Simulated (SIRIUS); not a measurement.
The system is MnAu.

```xyz
2
Lattice="3.2078 0.0000 0.0000 0.0000 3.2078 0.0000 0.0000 0.0000 3.2078" Properties=species:S:1:pos:R:3 pbc="T T T"
Au    0.0000    0.0000    0.0000
Mn    1.6039    1.6039    1.6039
```

The cell comes from a database or a generator and needn't be the stable form of this composition.

Base run:

```yaml
Program: SIRIUS 7.12.0
Functional: PBE
Potentials_or_basis: all-electron FP-LAPW
Cutoff: 183 eV
Basis: apw+lo standard
k_mesh: 8 × 8 × 8
Occupations: fermi-dirac, width 0.05 eV
Spin: no spin polarisation
```

Its results: band gap on the k mesh none (metal or under the smearing width).

**Question.** The run is repeated on the same cell with these changes: spin from no spin polarisation to collinear spin, ferromagnetic start; reference energy of the basis from 0.26 Ha to 0.29 Ha. What comes out?

**Answer.** Band gap on the k mesh none (metal or under the smearing width); net moment 4.06 μB per cell; site moments Au +0.06; Mn +3.88 μB.

Cost: of two timed runs behind this (PBE single point; inputs of 2 atoms), the shorter took 1.9 min of wall time and the longer 2.2 min, on one thread of Arm Neoverse V2. The hosts were shared with other jobs.
